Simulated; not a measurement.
Y2SeO2 (space group P-3m1) relaxed with several functionals (plane waves to 420 eV, scalar-relativistic PAW, no spin-orbit coupling, symmetry kept). The database cell has 17.28 Å³/atom; its temperature or method isn't stated, so the comparison with it is no error of the functional. No moments.

| functional | conventional cell | V (Å³/atom) | against the database cell (%) | gap on mesh (eV) | largest moment (μB) |
| --- | --- | --- | --- | --- | --- |
| PBE | a = 3.845 Å, b = 3.845 Å, c = 6.835 Å, α = 90.00°, β = 90.00°, γ = 120.00° | 17.50 | 1.3 | 2.15 | 0.00 |
| LDA | a = 3.765 Å, b = 3.765 Å, c = 6.687 Å, α = 90.00°, β = 90.00°, γ = 120.00° | 16.42 | -5.0 | 1.95 | 0.00 |
| PBE+D3(BJ) | a = 3.814 Å, b = 3.814 Å, c = 6.778 Å, α = 90.00°, β = 90.00°, γ = 120.00° | 17.07 | -1.2 | 2.19 | 0.00 |

Wall times with 5 atoms in the input, where recorded: PBE+D3(BJ) cell relaxation, 42 s; PBE cell relaxation, 44 s; LDA cell relaxation, 45 s. They ran on one thread (processor not recorded). Each time covers all that its run computed. The program was a development build.
